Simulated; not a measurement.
AlGaP2:

```
CELL_PARAMETERS angstrom
3.86549 0.00000 0.00000
0.00000 3.86549 0.00000
0.00000 0.00000 5.45561
ATOMIC_POSITIONS crystal
Ga 0.00000 0.00000 0.00000
P 0.50000 0.00000 0.74961
P 0.00000 0.50000 0.25039
Al 0.50000 0.50000 0.50000
```

The cell comes from a database or a generator and needn't be the stable form of this composition.

Base run:

* Program: an electronic-structure code
* Functional: PBE
* Potentials or basis: built-in PAW
* Cutoff: 420 eV (not typed: the program's choice for these potentials)
* k mesh: 7 × 7 × 5
* Occupations: gaussian, width 0.02 eV
* Spin: no spin polarisation

Its results: band gap on the k mesh 1.63 eV, indirect (least direct gap 1.69 eV).

Question: The run is repeated on the same cell with these changes: functional from PBE to PBEsol; occupations from gaussian, width 0.02 eV to fixed. What comes out?

Answer: Band gap on the k mesh 1.50 eV, indirect (least direct gap 1.55 eV).

Caveats: odd divisions of the mesh miss points on the zone boundary, where band edges often lie, so the gap on the mesh can be too wide.

A k mesh can miss the band edges.

Of two timed runs behind this (inputs of 4 atoms), the shorter needed 1.3 s of wall time and the longer 30 s, on 2 threads of Intel Xeon 6975P-C (Granite Rapids). Among them: PBE single point, 1.3 s. The hosts were shared with other jobs. The program was a development build.
